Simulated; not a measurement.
# RbO: what symmetry allows forces and stress to be

```
Rb O
1.0
    -2.15776    3.01701    3.60644
     2.15776   -3.01559    3.60525
     2.15776    3.01559   -3.60525
Rb O
2 2
Direct
  0.19766 0.23395 0.96371
  0.72485 0.75157 0.97328
  0.70812 0.01993 0.68819
  0.36937 0.99455 0.37482
```

Computed with DFT PBEsol, scalar-relativistic, plane waves, PAW.

Cutoff 420 eV; k points 8×8×8 on the computed 4-atom cell (Γ-centred); Gaussian smearing, width 0.02 eV; no spin polarisation.

This distorted cell has space group Cm, with 2 operations.

Problem. Without a calculation: in which directions can each atom feel a force?

Solution. A force must be left unchanged by every operation that keeps its atom in place, so it lies in the space that those operations leave fixed. Atoms that the group maps onto each other feel forces of one size.
| atom | site symmetry | operations at the site | equivalent to atom | allowed force (Cartesian) |
| --- | --- | --- | --- | --- |
| Rb1 | m | 2 | 1 | in the plane normal to (1.00, 0.00, 0.00) |
| Rb2 | m | 2 | 2 | in the plane normal to (1.00, 0.00, 0.00) |
| O3 | m | 2 | 3 | in the plane normal to (1.00, 0.00, 0.00) |
| O4 | m | 2 | 4 | in the plane normal to (1.00, 0.00, 0.00) |

That leaves 8 independent force components of 12, tied by 2 conditions that the forces sum to zero, so 6 remain. A relaxation in this cell that keeps the symmetry moves the atoms in these directions alone.

Problem. And the stress tensor?

Solution. It must be invariant under the point group, which leaves 4 independent components: xz, xy vanish.

Problem. Do the computed values obey this?

Solution. Yes. Forces (eV/Å):
```
Rb1  0.000  1.527  1.421
Rb2  0.000  0.498 -0.785
O3   0.000 -4.574 -0.754
O4   0.000  2.549  0.118
```

Stress (GPa, compression positive, xx yy zz yz xz xy): -1.80 -5.66 1.77 1.30 0.00 0.00. The program imposes the same operations on density, forces and stress, so this confirms the analysis and is no independent test of the calculation.

Time and hardware: the PBEsol single point behind this (4 atoms in its input) took 24 s (wall time) on one thread (processor not recorded). The program was a development build.
